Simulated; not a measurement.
## A table of calculated ³⁹K parameters

Computed with an electronic-structure code: DFT, PBE, plane waves and PAW, scalar-relativistic, 420 eV cutoff. Q = 60.30 mb (Pyykkö 2018), I = 3/2. The cells come from the COD and the Materials Project (computed, not necessarily observed phases), with the atoms as given or relaxed (PBE, cell held). Calculated pressures reach 4 GPa in size and forces 0.4 eV/Å in them. Spin–orbit coupling is left out, which moves gradients at and beside heavy atoms (Lu) by some per cent and at some sites by far more. At most two sites a crystal are listed; metals, magnetic cells and gradients under 0.03 × 10²¹ V/m² (0.12 where the gap is under 1 eV) that symmetry doesn't force to zero are left out, and those under about 0.1 are uncertain even in sign.

```
  crystal  space group                                                                       first shell of K  C_Q (MHz)     η
  K3AlTe3       P2_1/c                                                5 Te at 3.49–3.64 Å; also 1 K at 4.06 Å       2.57  0.45
    K2CO3     P6_3/mmc                                                                          6 O at 2.64 Å     -0.719  0.00
    K2CO3     P6_3/mmc                                                                          6 O at 2.89 Å       6.31  0.00
KSn2P3O12          R-3                                                                          6 O at 2.86 Å      -3.39  0.00
KSn2P3O12          R-3                                                                          6 O at 2.67 Å      -4.30  0.00
   K2MoO4         C2/m                                                 8 O at 2.69–3.19 Å; also 1 K at 3.43 Å      -2.56  0.45
   K2MoO4         C2/m                                                                     8 O at 2.66–3.20 Å      -2.65  0.97
  K2Sb4S7         C2/c                                                 8 S at 3.18–3.57 Å; also 1 K at 3.81 Å          ?     ?
K3LuSi2O7     P6_3/mmc                                                                     9 O at 2.77–3.30 Å      -5.76  0.00
K3LuSi2O7     P6_3/mmc                                                                     9 O at 2.86–3.04 Å       6.07  0.00
  KNaSiF6         Pnma                                                                     9 F at 2.67–3.02 Å          ?     ?
  K3AlTe3       P2_1/c  7 Te at 3.60–4.18 Å, 2 Al at 3.72–4.42 Å, 3 K at 4.06–4.38 Å; also 3 K at 4.86–5.00 Å       1.00  0.91
```

(1) Estimate the withheld values.

## Answers

(1) K2Sb4S7 (8 S at 3.18–3.57 Å; also 1 K at 3.81 Å): C_Q = 2.43 MHz, η = 0.43; KNaSiF6 (9 F at 2.67–3.02 Å): C_Q = -1.66 MHz, η = 0.75.

By the number of first neighbours, |C_Q| spans 0.72 to 6.3 MHz with 6, 2.4 to 2.6 MHz with 8, 1.7 to 6.1 MHz with 9.

Where η is near 1 the sign of C_Q means little.

Timing: 7 timed runs behind this (inputs of 12 to 36 atoms) took 13 s to 8.8 min of wall time each (median 2 min), on 1 to 4 threads of Arm Neoverse V1 or Arm Neoverse V2. Launch command of the longest: `dft run input.yaml --threads 1 --pin off --max-ram 3072MiB --backend cpu --events-out ev --progress --plain --runs-dir out`. The hosts were shared, so the times are rough. The program was a development build.
